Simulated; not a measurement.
Runs of the program on SrMn2P2. It takes space group P-3m1 (No. 164, trigonal). Conventional cell: a = 3.852 Å, b = 3.852 Å, c = 7.126 Å, α = 90.00°, β = 90.00°, γ = 120.00°. Sr (site symmetry -3m) has 6 P at 3.06 Å as nearest neighbours. Mn (site symmetry 3m) has 4 P at 2.27 to 2.32 Å as nearest neighbours. P (site symmetry 3m) has 4 Mn at 2.27 to 2.32 Å as nearest neighbours. The cell is a database's computed one.

```csv
task,level,spin,cell,k mesh,points for each segment of the path,gap on the mesh (eV),pressure (GPa),moment (μB),relaxed volume (Å³/atom),largest force (eV/Å)
relaxation of cell and atoms,RPBE,"collinear, ferromagnetic start",relaxed,8 × 8 × 4,-,-,0.0,4.78,19.04,-
band structure,RPBE,"collinear, ferromagnetic start",as given,8 × 8 × 4,14,none,2.9,4.38,-,(c)
relaxation of cell and atoms,PBE+D3(BJ),"collinear, ferromagnetic start",relaxed,8 × 8 × 4,-,-,0.0,3.79,(b),-
band structure,PBEsol,"non-collinear, ferromagnetic start, SOC",as given,6 × 6 × 3,14,none,-5.0,3.94,-,(a)
```

Alike in all rows: potentials or basis built-in PAW; cutoff (eV) 420; smearing fermi-dirac 0.05 eV.

Task: Estimate the missing entries.

Result: (a) 0.31; (b) 17.49; (c) 0.18.

Caveats: the PAW data sets come from PBE, with cores solved anew for the run's functional, which leaves a small shift of forces and pressure (some runs); the plane-wave basis is chosen anew once the cell has moved, so the energies of steps on either side of that aren't comparable (some runs); the thresholds are loose for stress (some runs).

A k mesh can miss the band edges, and rows without SOC leave out spin-orbit coupling on Sr.

A gap of «none» marks a metal or a gap under the smearing width.

Wall-clock times with 5 atoms in the input: RPBE band structure, 9.1 s; RPBE cell relaxation, 13 s; PBE+D3(BJ) cell relaxation, 21 s; PBEsol band structure with spin-orbit coupling, 45 s. They ran on 2 threads of AMD EPYC 9R45 (Zen 5) or Intel Xeon 6975P-C (Granite Rapids). Launch command: `dft run input.yaml --threads 2 --pin off --max-ram 5632MiB --backend cpu --events-out ev --progress --plain --runs-dir out`. The times give a sense of scale, and aren't a controlled comparison. The hosts were shared, and the program was a development build.
